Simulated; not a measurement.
The system is LuSb.

```
Lu Sb
1.0
     0.00000    3.03933    3.03933
     3.03933    0.00000    3.03933
     3.03933    3.03933    0.00000
Lu Sb
1 1
Direct
  0.00000 0.00000 0.00000
  0.50000 0.50000 0.50000
```

The cell is a database's computed one.

Program: an electronic-structure code. Alike in all runs: task band structure; potentials or basis built-in PAW; cell as given; smearing fermi-dirac 0.05 eV.

Problem. Order these runs on this cell by their pressure, lowest first.
A. level r2SCAN; spin off; k mesh 8 × 8 × 8; cutoff (eV) 500
B. level BLYP; spin off; k mesh 8 × 8 × 8; cutoff (eV) 420
C. level LDA; spin off; k mesh 8 × 8 × 8; cutoff (eV) 420
D. level PBEsol; spin SOC, no magnetisation; k mesh 6 × 6 × 6; cutoff (eV) 420

Solution. C (-4.7 GPa), D (-2.8 GPa), A (-0.1 GPa), B (3.7 GPa).

Caveats: the PAW data sets come from PBE, with cores solved anew for the run's functional, which leaves a small shift of forces and pressure; the potentials were made for another functional, which shifts forces and pressure (some runs).

Not every run made on this cell is shown here.

Wall times with 2 atoms in the input: BLYP band structure, 2.6 s; LDA band structure, 3.3 s; r2SCAN band structure, 6.2 s; PBEsol band structure with spin-orbit coupling, 26 s. They ran on 2 threads of Intel Xeon Platinum 8488C (Sapphire Rapids). Each time covers all that its run computed. The hosts were shared, and the program was a development build.
